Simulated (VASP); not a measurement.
# ZnO: 2 changes to a working input (optical spectrum of independent particles)

ZnO, P6_3mc (no. 186), 4 atoms in the cell. LDA, independent-particle dielectric function; PAW potentials Zn_GW, O_GW (LDA set).

This input works:

INCAR.step1:
```
SYSTEM = ZnO
  EDIFF = 1E-7
  ENCUT = 460
  GGA = CA
  ISMEAR = 0
  KPAR = 4
  LASPH = .True.
  LCHARG = .True.
  LWAVE = .False.
  PREC = Accurate
  SIGMA = 0.02
```

INCAR.step2:
```
SYSTEM = ZnO
  ALGO = Normal
  CSHIFT = 0.1
  EDIFF = 1E-6
  ENCUT = 460
  GGA = CA
  ICHARG = 11
  ISMEAR = 0
  KPAR = 4
  LASPH = .True.
  LCHARG = .False.
  LOPTICS = .True.
  LWAVE = .False.
  NBANDS = 38
  NEDOS = 2000
  PREC = Accurate
  SIGMA = 0.05
```

KPOINTS.step1:
```
k-points
0
Gamma
  9 9 5
```

KPOINTS.step2:
```
Automatic mesh
0
Gamma
  9 9 5
  0 0 0
```

POSCAR:
```
ZnO
1.0
    3.2493080000      0.0000000000      0.0000000000
   -1.6246540000      2.8139832727      0.0000000000
    0.0000000000      0.0000000000      5.2057090000
Zn O
2 2
Direct
    0.6666666667      0.3333333333      0.0000000000
    0.3333333333      0.6666666667      0.5000000000
    0.3333333333      0.6666666667      0.8790100000
    0.6666666667      0.3333333333      0.3790100000
```

Commands (each step's output is kept before the next begins):
```
cat potpaw_LDA.64/Zn_GW/POTCAR potpaw_LDA.64/O_GW/POTCAR > POTCAR
cp INCAR.step1 INCAR
cp KPOINTS.step1 KPOINTS
mpirun -np 4 vasp_std > vasp.out
cp INCAR.step2 INCAR
cp KPOINTS.step2 KPOINTS
mpirun -np 4 vasp_std > vasp.out
```

Change A:

```
(step 2)
- NBANDS = 38
+ NBANDS = 19
```

Change B:

```
(step 2)
- CSHIFT = 0.1
+ CSHIFT = 1.5
```

How does each of the changed runs end?

## Answer

- A: The run ends normally, but its results are wrong: ε at zero frequency, electronic 4.375 in place of 6.123; spectrum (imaginary part of ε) off by up to 93 % of the largest value. Too few bands.
- B: The run ends normally, but its results are wrong: ε at zero frequency, electronic 4.591 in place of 6.123; spectrum (imaginary part of ε) off by up to 84 % of the largest value. Complex shift far too wide.

Transitions to the missing empty bands are left out.
CSHIFT broadens the dielectric function.

The working inputs serve as the yardstick here. Their own meshes and cutoffs needn't be converged.

Timing: 4 timed runs behind this (inputs of 4 atoms) took 19 s to 21 min of wall time each, on 4 MPI ranks of AMD EPYC 7R13 (Zen 3). For example: LDA relaxation, 21 min. The hosts were shared with other jobs, which can slow a run.
